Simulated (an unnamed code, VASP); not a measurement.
## YbH3 in VASP and in the unnamed code

INCAR

```
SYSTEM = YbH3
PREC     = Accurate       ! precision mode
ENCUT    = 520            ! plane-wave cutoff, eV
EDIFF    = 1E-7           ! SCF threshold, eV
ISMEAR   = -1             ! smearing method
SIGMA    = 0.05           ! smearing width, eV
LREAL    = .FALSE.        ! projectors in reciprocal space
LASPH    = .TRUE.         ! aspherical terms in the spheres
NELM     = 150            ! most SCF steps
ALGO     = Normal         ! electronic algorithm
ISIF     = 2              ! what is computed and relaxed
LWAVE    = .FALSE.        ! write WAVECAR
LCHARG   = .FALSE.        ! write CHGCAR
ISPIN    = 2              ! spin polarisation
MAGMOM   = 1 0 0 0        ! initial moments
LORBIT   = 11             ! projections on sites
LMAXMIX  = 6              ! l up to which the mixer works
GGA      = PE             ! functional
NBANDS   = 26             ! bands
```

The input KPOINTS:

```
Automatic mesh
0
G
  9 9 9
  0 0 0
```

File POSCAR:

```
YbH3
1.0
    0.0000000000      2.6222229663      2.6222229663
    2.6222229663      0.0000000000      2.6222229663
    2.6222229663      2.6222229663      0.0000000000
Yb H
1 3
Direct
    0.0000000000      0.0000000000      0.0000000000
    0.5000000000      0.5000000000      0.5000000000
    0.2500000000      0.2500000000      0.2500000000
    0.7500000000      0.7500000000      0.7500000000
```

File input.yaml:

```yaml
crystal:
  lattice:
    - [0.0, 2.6222229663, 2.6222229663]
    - [2.6222229663, 0.0, 2.6222229663]
    - [2.6222229663, 2.6222229663, 0.0]
  atoms:
    - { symbol: Yb, position: [0.0, 0.0, 0.0], spin: 1.0 }
    - { symbol: H, position: [0.5, 0.5, 0.5] }
    - { symbol: H, position: [0.25, 0.25, 0.25] }
    - { symbol: H, position: [0.75, 0.75, 0.75] }
hamiltonian:
  xc: pbe
  pseudopotentials: { kind: paw }
magnetization:
  spin_polarized: true
kpoints:
  mp_grid: { grid: [9, 9, 9] }
scf:
  occupations: { method: fermi_dirac, width: 0.05 }
output:
  forces: true
  stress: true
  eigenvalues: true
```

Change from the starting cell: volume scaled by 1.02.

Alike in both runs: task single point; functional PBE; k mesh 9 × 9 × 9; occupations fermi-dirac, width 0.05 eV; collinear spin, ferromagnetic start.

|  | VASP | unnamed code |
| --- | --- | --- |
| version | VASP 6.6.1 | unnamed code |
| potentials or method | VASP PAW PBE potentials, release 64 (Yb, H) | unnamed-code PAW |
| plane-wave cutoff (eV) | 520 | 420 |
| valence electrons in the cell | 27 | 27 |

|  | VASP | unnamed code | unnamed code less VASP |
| --- | --- | --- | --- |
| gap on the k mesh at the Fermi level (eV) | none | none | - |
| pressure (GPa) | -6.8 | -6.5 | +0.25 |
| net moment per atom (μB) | 0.05 | 0.04 | -0.003 |
| size of the moment on the site where the two differ most (μB) | 0.17 | 0.16 | -0.012 |

Site moments also hang on the region over which each program counts them. A gap of «none» marks a metal or a gap that the smearing closes.

Caveats: spin-orbit coupling is left out, which moves the levels of the heavy elements; without U or exact exchange the f levels are misplaced, which can close gaps and shift moments and volumes. The state reached can hang on the start; a lower one may exist.

Time and hardware:

|  | VASP | unnamed code |
| --- | --- | --- |
| wall time | not given | 2.3 s |
| run on | 1 core | 2 threads |
| processor | Intel Xeon Platinum 8488C (Sapphire Rapids) | Arm Neoverse V2 |
| launch command | `mpirun -np 1 vasp_std > vasp.out` | `dft run input.yaml --threads 2 --pin off --max-ram 5120MiB --backend cpu --events-out ev --progress --plain --runs-dir out` |

Each run was timed once on a shared host, so it is rough. A run may also have computed things that aren't shown. The unnamed code was a development build.
